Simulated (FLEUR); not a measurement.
# GaAs (P6_3mc) in FLEUR: further runs

The runs below take GaAs through band structure, equation of state, with SCAN.

Everything below comes from runs of FLEUR MaX-R8.1 (later development tree). Logs are shortened: lines on timing, memory, paths and dates and some standing lists are left out, and cuts for length are marked.

**1. The structure**

The structure is hexagonal, space group P6_3mc (No. 186). The conventional cell has a = 3.994 Å, b = 3.994 Å, c = 6.586 Å, α = 90.00°, β = 90.00°, γ = 120.00°. Around As (site symmetry 3m) lie 4 Ga at 2.45 to 2.46 Å. Ga (site symmetry 3m) has 4 As at 2.45 to 2.46 Å as nearest neighbours.

Measurements of this composition are mostly on another form, of space group No. 216.

**2. Band structure, SCAN**

Contents of inp.xml:

```xml
<?xml version="1.0" encoding="UTF-8" standalone="no"?>
<fleurInput fleurInputVersion="0.39">
   <comment>
      GaAs                                                                                                
   </comment>
   <calculationSetup>
      <cutoffs Kmax="4.58" Gmax="14.2" GmaxXC="14.2" numbands="0"/>
      <scfLoop itmax="60" minDistance="0.00001" maxIterBroyd="15" imix="Anderson" alpha="0.05" precondParam="0.0" spinf="2.0" sdNocoIR="T"/>
      <coreElectrons ctail="F" frcor="F" kcrel="0" coretail_lmax="0"/>
      <xcFunctional name="LibXC" relativisticCorrections="F">
         <LibXCName exchange="mgga_x_scan" correlation="mgga_c_scan"/>
         <AuxGGA exchange="117" correlation="130"/>
      </xcFunctional>
      <magnetism jspins="1"/>
      <soc l_soc="F" theta="0.0" phi="0.0" spav="F"/>
      <expertModes spex="0" secvar="F"/>
      <geometryOptimization l_f="F" forcealpha="1.0" forcemix="BFGS" epsdisp="0.00001" epsforce="0.00001"/>
      <ldaU l_linMix="F" mixParam="0.05" spinf="1.0"/>
   </calculationSetup>
   <cell>
      <bzIntegration valenceElectrons="84.0" mode="hist" fermiSmearingEnergy="0.00183747">
         <kPointListSelection listName="default-1"/>
         <!-- k-points included here -->
[... 40 lines left out ...]
         <lo type="SCLO" l="0" n="3" eDeriv="0"/>
         <lo type="SCLO" l="1" n="3" eDeriv="0"/>
         <lo type="SCLO" l="1" n="3" eDeriv="1"/>
         <lo type="HELO" l="2" n="4" eDeriv="0"/>
         <lo type="HELO" l="2" n="4" eDeriv="1"/>
         <lo type="SCLO" l="3" n="4" eDeriv="2"/>
      </species>
   </atomSpecies>
   <atomGroups>
      <atomGroup species="Arsenic (As)">
         <relPos label="                   1">-1.000/3.000 1.000/3.000 -.1259841000</relPos>
         <relPos label="                   2">1.000/3.000 -1.000/3.000 .3740159000</relPos>
         <force calculate="T" relaxXYZ="TTT"/>
      </atomGroup>
      <atomGroup species="Gallium (Ga)">
         <relPos label="                   3">-1.000/3.000 1.000/3.000 .4999841000</relPos>
         <relPos label="                   4">1.000/3.000 -1.000/3.000 -.0000159000</relPos>
         <force calculate="T" relaxXYZ="TTT"/>
      </atomGroup>
   </atomGroups>
   <output dos="F" band="F" slice="F">
      <checks vchk="F" cdinf="F"/>
      <bandDOS minEnergy="-.5*Htr" maxEnergy="0.5*Htr" sigma="0.015" storeEVData="T"/>
      <vacuumDOS vacdos="F" integ="F" star="F" nstars="0" locx1="0.0" locy1="0.0" locx2="0.0" locy2="0.0" nstm="0" tworkf="0.0"/>
      <unfoldingBand unfoldBand="F" supercellX="1" supercellY="1" supercellZ="1"/>
      <plotting iplot="0" polar="F">
         <plot TwoD="T" vec1="  1.0  0.0  0.0" vec2="  0.0  1.0  0.0" vec3="  0.0  0.0  1.0" zero="  0.0  0.0  0.0" file="plot"/>
      </plotting>
      <chargeDensitySlicing numkpt="0" minEigenval="0.0" maxEigenval="0.0" nnne="0" pallst="F"/>
      <specialOutput eonly="F"/>
      <moessbauerParams electricFieldGradient="T" isomerShift="T" coreHyperfine="T" valenceHyperfine="T"/>
      <magneticCircularDichroism mcd="F" energyLo="-10.0" energyUp="0.0"/>
   </output>
  <!-- We include the file relax.xml here to enable relaxations (see documentation) -->
  <xi:include xmlns:xi="http://www.w3.org/2001/XInclude" href="relax.xml"> <xi:fallback/> </xi:include>
</fleurInput>
```

Contents of crystal.txt:

```
GaAs
&input cartesian=F /
3.9935904432  0.0000000000  0.0000000000
-1.9967952216  3.4585507761  0.0000000000
0.0000000000  0.0000000000  6.5861091900
1.8897261246
1.0 1.0 1.0

4
33 0.6666666667  0.3333333333  0.8740159000
33 0.3333333333  0.6666666667  0.3740159000
31 0.6666666667  0.3333333333  0.4999841000
31 0.3333333333  0.6666666667  0.9999841000

&kpt div1=8 div2=8 div3=4 gamma=T /
```

Contents of inp.xml (bands):

```
<?xml version="1.0" encoding="UTF-8" standalone="no"?>
<fleurInput fleurInputVersion="0.39">
   <comment>
      GaAs                                                                                                
   </comment>
   <calculationSetup>
      <cutoffs Kmax="4.58" Gmax="14.2" GmaxXC="14.2" numbands="0"/>
      <scfLoop itmax="60" minDistance="0.00001" maxIterBroyd="15" imix="Anderson" alpha="0.05" precondParam="0.0" spinf="2.0" sdNocoIR="T"/>
      <coreElectrons ctail="F" frcor="F" kcrel="0" coretail_lmax="0"/>
      <xcFunctional name="LibXC" relativisticCorrections="F">
         <LibXCName exchange="mgga_x_scan" correlation="mgga_c_scan"/>
         <AuxGGA exchange="117" correlation="130"/>
      </xcFunctional>
      <magnetism jspins="1"/>
      <soc l_soc="F" theta="0.0" phi="0.0" spav="F"/>
      <expertModes spex="0" secvar="F"/>
      <geometryOptimization l_f="F" forcealpha="1.0" forcemix="BFGS" epsdisp="0.00001" epsforce="0.00001"/>
      <ldaU l_linMix="F" mixParam="0.05" spinf="1.0"/>
   </calculationSetup>
   <cell>
      <bzIntegration valenceElectrons="84.0" mode="hist" fermiSmearingEnergy="0.00183747">
         <kPointListSelection listName="path-1"/>
         <!-- k-points included here -->
[... 41 lines left out ...]
         <lo type="SCLO" l="1" n="3" eDeriv="0"/>
         <lo type="SCLO" l="1" n="3" eDeriv="1"/>
         <lo type="HELO" l="2" n="4" eDeriv="0"/>
         <lo type="HELO" l="2" n="4" eDeriv="1"/>
         <lo type="SCLO" l="3" n="4" eDeriv="2"/>
      </species>
   </atomSpecies>
   <atomGroups>
      <atomGroup species="Arsenic (As)">
         <relPos label="                   1">-1.000/3.000 1.000/3.000 -.1259841000</relPos>
         <relPos label="                   2">1.000/3.000 -1.000/3.000 .3740159000</relPos>
         <force calculate="T" relaxXYZ="TTT"/>
      </atomGroup>
      <atomGroup species="Gallium (Ga)">
         <relPos label="                   3">-1.000/3.000 1.000/3.000 .4999841000</relPos>
         <relPos label="                   4">1.000/3.000 -1.000/3.000 -.0000159000</relPos>
         <force calculate="T" relaxXYZ="TTT"/>
      </atomGroup>
   </atomGroups>
   <output dos="F" band="T" slice="F">
      <checks vchk="F" cdinf="F"/>
      <bandDOS minEnergy="-.5*Htr" maxEnergy="0.5*Htr" sigma="0.015" storeEVData="T"/>
      <vacuumDOS vacdos="F" integ="F" star="F" nstars="0" locx1="0.0" locy1="0.0" locx2="0.0" locy2="0.0" nstm="0" tworkf="0.0"/>
      <unfoldingBand unfoldBand="F" supercellX="1" supercellY="1" supercellZ="1"/>
      <plotting iplot="0" polar="F">
         <plot TwoD="T" vec1="  1.0  0.0  0.0" vec2="  0.0  1.0  0.0" vec3="  0.0  0.0  1.0" zero="  0.0  0.0  0.0" file="plot"/>
      </plotting>
      <chargeDensitySlicing numkpt="0" minEigenval="0.0" maxEigenval="0.0" nnne="0" pallst="F"/>
      <specialOutput eonly="F"/>
      <moessbauerParams electricFieldGradient="T" isomerShift="T" coreHyperfine="T" valenceHyperfine="T"/>
      <magneticCircularDichroism mcd="F" energyLo="-10.0" energyUp="0.0"/>
   </output>
  <!-- We include the file relax.xml here to enable relaxations (see documentation) -->
  <xi:include xmlns:xi="http://www.w3.org/2001/XInclude" href="relax.xml"> <xi:fallback/> </xi:include>
</fleurInput>
```

Potentials or basis: all-electron, FLAPW.

Run with:

```
$ inpgen -f crystal.txt -profile fastHighL
$ # inp.xml edited to the form shown
$ fleur_MPI
$ fleur_MPI   # second run, on inp.xml (bands)
```

The log of the run:

```text
Welcome to FLEUR        (www.flapw.de)
      MaX-Release 8.1          (www.max-centre.eu)
 func_ids         267         263         267         263
 MetaGGA potential functional detected - V_tau will be computed
 Auxiliary Potential for radial basis: exchange=         117  correlation=         130
The functional 'SCAN exchange of Sun, Ruzsinszky, and Perdew' is an exchange functional, it belongs to the 'MGGA' family and is defined in the reference(s):
[1] J. Sun, A. Ruzsinszky, and J. P. Perdew.,  Phys. Rev. Lett. 115, 036402 (2015)
The functional 'SCAN correlation of Sun, Ruzsinszky, and Perdew' is a correlation functional, it belongs to the 'MGGA' family and is defined in the reference(s):
[1] J. Sun, A. Ruzsinszky, and J. P. Perdew.,  Phys. Rev. Lett. 115, 036402 (2015)
 Using same functional for VXC and EXC

 ========== k-point set info ==========
 Selected k-point list: default-1
 k-point list type: mesh
 8 x 8 x 4
 Number of k points: 30

 ------------Calculation Setup---------------------------
 Number of MPI-tasks      :            1
 Number of PE/node        :            1
 Number of OMP-threads    :            1
 Most efficient MPI parallelization for:
           1           2           3           5           6          10          15          30
 Additional eigenvalue parallelization possible
 Number of basis functions:         1187
 Approximate size of matrices (H+S) per k-point:         0.042 GB
 --------------------------------------------------------
The functional 'Hammer, Hansen, and Norskov' is an exchange functional, it belongs to the 'GGA' family and is defined in the reference(s):
[1] B. Hammer, L. B. Hansen, and J. K. Nørskov.,  Phys. Rev. B 59, 7413 (1999)
The functional 'Perdew, Burke & Ernzerhof' is a correlation functional, it belongs to the 'GGA' family and is defined in the reference(s):
[1] J. P. Perdew, K. Burke, and M. Ernzerhof.,  Phys. Rev. Lett. 77, 3865 (1996)
[2] J. P. Perdew, K. Burke, and M. Ernzerhof.,  Phys. Rev. Lett. 78, 1396 (1997)
 Using same functional for VXC and EXC
 Using auxiliary GGA potential for the first iteration of MetaGGA calculation.
 Reset of history
 Reset of history
 Iteration:     1   Distance:      19.20744921 me/bohr^3
The functional 'Hammer, Hansen, and Norskov' is an exchange functional, it belongs to the 'GGA' family and is defined in the reference(s):
[1] B. Hammer, L. B. Hansen, and J. K. Nørskov.,  Phys. Rev. B 59, 7413 (1999)
The functional 'Perdew, Burke & Ernzerhof' is a correlation functional, it belongs to the 'GGA' family and is defined in the reference(s):
[1] J. P. Perdew, K. Burke, and M. Ernzerhof.,  Phys. Rev. Lett. 77, 3865 (1996)
[2] J. P. Perdew, K. Burke, and M. Ernzerhof.,  Phys. Rev. Lett. 78, 1396 (1997)
 Using same functional for VXC and EXC
 Iteration:     2   Distance:      18.43611217 me/bohr^3
The functional 'Hammer, Hansen, and Norskov' is an exchange functional, it belongs to the 'GGA' family and is defined in the reference(s):
[1] B. Hammer, L. B. Hansen, and J. K. Nørskov.,  Phys. Rev. B 59, 7413 (1999)
The functional 'Perdew, Burke & Ernzerhof' is a correlation functional, it belongs to the 'GGA' family and is defined in the reference(s):
[1] J. P. Perdew, K. Burke, and M. Ernzerhof.,  Phys. Rev. Lett. 77, 3865 (1996)
[2] J. P. Perdew, K. Burke, and M. Ernzerhof.,  Phys. Rev. Lett. 78, 1396 (1997)
 Using same functional for VXC and EXC
 Iteration:     3   Distance:      17.46625541 me/bohr^3
The functional 'Hammer, Hansen, and Norskov' is an exchange functional, it belongs to the 'GGA' family and is defined in the reference(s):
[1] B. Hammer, L. B. Hansen, and J. K. Nørskov.,  Phys. Rev. B 59, 7413 (1999)
The functional 'Perdew, Burke & Ernzerhof' is a correlation functional, it belongs to the 'GGA' family and is defined in the reference(s):
[1] J. P. Perdew, K. Burke, and M. Ernzerhof.,  Phys. Rev. Lett. 77, 3865 (1996)
[2] J. P. Perdew, K. Burke, and M. Ernzerhof.,  Phys. Rev. Lett. 78, 1396 (1997)
 Using same functional for VXC and EXC
 Iteration:     4   Distance:       2.66002681 me/bohr^3
The functional 'Hammer, Hansen, and Norskov' is an exchange functional, it belongs to the 'GGA' family and is defined in the reference(s):
[1] B. Hammer, L. B. Hansen, and J. K. Nørskov.,  Phys. Rev. B 59, 7413 (1999)
The functional 'Perdew, Burke & Ernzerhof' is a correlation functional, it belongs to the 'GGA' family and is defined in the reference(s):
[1] J. P. Perdew, K. Burke, and M. Ernzerhof.,  Phys. Rev. Lett. 77, 3865 (1996)
[2] J. P. Perdew, K. Burke, and M. Ernzerhof.,  Phys. Rev. Lett. 78, 1396 (1997)
 Using same functional for VXC and EXC
 Iteration:     5   Distance:       1.44790231 me/bohr^3
The functional 'Hammer, Hansen, and Norskov' is an exchange functional, it belongs to the 'GGA' family and is defined in the reference(s):
[1] B. Hammer, L. B. Hansen, and J. K. Nørskov.,  Phys. Rev. B 59, 7413 (1999)
The functional 'Perdew, Burke & Ernzerhof' is a correlation functional, it belongs to the 'GGA' family and is defined in the reference(s):
[1] J. P. Perdew, K. Burke, and M. Ernzerhof.,  Phys. Rev. Lett. 77, 3865 (1996)
[2] J. P. Perdew, K. Burke, and M. Ernzerhof.,  Phys. Rev. Lett. 78, 1396 (1997)
 Using same functional for VXC and EXC
 Iteration:     6   Distance:       0.57691044 me/bohr^3
The functional 'Hammer, Hansen, and Norskov' is an exchange functional, it belongs to the 'GGA' family and is defined in the reference(s):
[1] B. Hammer, L. B. Hansen, and J. K. Nørskov.,  Phys. Rev. B 59, 7413 (1999)
The functional 'Perdew, Burke & Ernzerhof' is a correlation functional, it belongs to the 'GGA' family and is defined in the reference(s):
[1] J. P. Perdew, K. Burke, and M. Ernzerhof.,  Phys. Rev. Lett. 77, 3865 (1996)
[2] J. P. Perdew, K. Burke, and M. Ernzerhof.,  Phys. Rev. Lett. 78, 1396 (1997)
 Using same functional for VXC and EXC
[... 61 lines left out ...]
[2] J. P. Perdew, K. Burke, and M. Ernzerhof.,  Phys. Rev. Lett. 78, 1396 (1997)
 Using same functional for VXC and EXC
 Iteration:    16   Distance:       0.00010178 me/bohr^3
The functional 'Hammer, Hansen, and Norskov' is an exchange functional, it belongs to the 'GGA' family and is defined in the reference(s):
[1] B. Hammer, L. B. Hansen, and J. K. Nørskov.,  Phys. Rev. B 59, 7413 (1999)
The functional 'Perdew, Burke & Ernzerhof' is a correlation functional, it belongs to the 'GGA' family and is defined in the reference(s):
[1] J. P. Perdew, K. Burke, and M. Ernzerhof.,  Phys. Rev. Lett. 77, 3865 (1996)
[2] J. P. Perdew, K. Burke, and M. Ernzerhof.,  Phys. Rev. Lett. 78, 1396 (1997)
 Using same functional for VXC and EXC
 Iteration:    17   Distance:       0.00009547 me/bohr^3
The functional 'Hammer, Hansen, and Norskov' is an exchange functional, it belongs to the 'GGA' family and is defined in the reference(s):
[1] B. Hammer, L. B. Hansen, and J. K. Nørskov.,  Phys. Rev. B 59, 7413 (1999)
The functional 'Perdew, Burke & Ernzerhof' is a correlation functional, it belongs to the 'GGA' family and is defined in the reference(s):
[1] J. P. Perdew, K. Burke, and M. Ernzerhof.,  Phys. Rev. Lett. 77, 3865 (1996)
[2] J. P. Perdew, K. Burke, and M. Ernzerhof.,  Phys. Rev. Lett. 78, 1396 (1997)
 Using same functional for VXC and EXC
 Iteration:    18   Distance:       0.00003485 me/bohr^3
The functional 'Hammer, Hansen, and Norskov' is an exchange functional, it belongs to the 'GGA' family and is defined in the reference(s):
[1] B. Hammer, L. B. Hansen, and J. K. Nørskov.,  Phys. Rev. B 59, 7413 (1999)
The functional 'Perdew, Burke & Ernzerhof' is a correlation functional, it belongs to the 'GGA' family and is defined in the reference(s):
[1] J. P. Perdew, K. Burke, and M. Ernzerhof.,  Phys. Rev. Lett. 77, 3865 (1996)
[2] J. P. Perdew, K. Burke, and M. Ernzerhof.,  Phys. Rev. Lett. 78, 1396 (1997)
 Using same functional for VXC and EXC
 Iteration:    19   Distance:       0.00001774 me/bohr^3
The functional 'Hammer, Hansen, and Norskov' is an exchange functional, it belongs to the 'GGA' family and is defined in the reference(s):
[1] B. Hammer, L. B. Hansen, and J. K. Nørskov.,  Phys. Rev. B 59, 7413 (1999)
The functional 'Perdew, Burke & Ernzerhof' is a correlation functional, it belongs to the 'GGA' family and is defined in the reference(s):
[1] J. P. Perdew, K. Burke, and M. Ernzerhof.,  Phys. Rev. Lett. 77, 3865 (1996)
[2] J. P. Perdew, K. Burke, and M. Ernzerhof.,  Phys. Rev. Lett. 78, 1396 (1997)
 Using same functional for VXC and EXC
 Iteration:    20   Distance:       0.00000558 me/bohr^3

 ********************************************************************
 Run finished successfully
 Stop message:
   all done
 ********************************************************************
```

It took 17 min on 1 thread of Arm Neoverse V1, shared host; peak memory 0.16 GiB.

Results:

| Quantity | Value |
| --- | --- |
| Free energy | -228901.6507 eV |
| Band gap on the k mesh | 0.73 eV, direct |
| Band gap along the path | 0.73 eV, direct |
| Valence electrons inside the program's atomic spheres | As 18.83; Ga 19.14 (radii As 2.14, Ga 2.14 bohr) |

Levels at the corners of the path, in eV from the valence-band top:
| point | band 39 | band 40 | band 41 | band 42 | band 43 | band 44 | band 45 | band 46 |
| --- | --- | --- | --- | --- | --- | --- | --- | --- |
| Γ | -1.31 | -0.19 | 0.00 | 0.00 | 0.73 | 0.95 | 3.69 | 3.69 |
| M | -4.24 | -2.83 | -2.48 | -1.28 | 1.54 | 2.56 | 4.04 | 4.83 |
| K | -4.67 | -3.16 | -3.16 | -2.92 | 2.43 | 5.09 | 5.09 | 6.66 |
| Γ | -1.31 | -0.19 | 0.00 | 0.00 | 0.73 | 0.95 | 3.69 | 3.69 |
| A | -0.75 | -0.75 | -0.75 | -0.75 | 1.69 | 1.69 | 4.55 | 4.55 |
| L | -2.29 | -2.29 | -2.18 | -2.18 | 1.49 | 1.49 | 3.19 | 3.19 |
| H | -3.97 | -3.97 | -1.83 | -1.83 | 2.31 | 2.31 | 5.02 | 5.02 |
| A | -0.75 | -0.75 | -0.75 | -0.75 | 1.69 | 1.69 | 4.55 | 4.55 |
| L | -2.29 | -2.29 | -2.18 | -2.18 | 1.49 | 1.49 | 3.19 | 3.19 |
| M | -4.24 | -2.83 | -2.48 | -1.28 | 1.54 | 2.56 | 4.04 | 4.83 |
| K | -4.67 | -3.16 | -3.16 | -2.92 | 2.43 | 5.09 | 5.09 | 6.66 |
| H | -3.97 | -3.97 | -1.83 | -1.83 | 2.31 | 2.31 | 5.02 | 5.02 |

Core levels (eV from the Fermi level):
```tsv
atom	levels
1 As	1s1/2 -11711.3, 2s1/2 -1480.6, 2p1/2 -1321.8, 2p3/2 -1285.3, 3s1/2 -184.7
2 As	1s1/2 -11711.3, 2s1/2 -1480.6, 2p1/2 -1321.8, 2p3/2 -1285.3, 3s1/2 -184.7
3 Ga	1s1/2 -10223.4, 2s1/2 -1257.2, 2p1/2 -1112.0, 2p3/2 -1084.4
4 Ga	1s1/2 -10223.4, 2s1/2 -1257.2, 2p1/2 -1112.0, 2p3/2 -1084.4
```

Caveat: the meta-GGA is that of a development version, with a GGA for the radial functions and cores and without core tails. SCAN opens gaps a little over a GGA but as a rule still falls short of measured ones.

(Continued in part 2 of 2.)
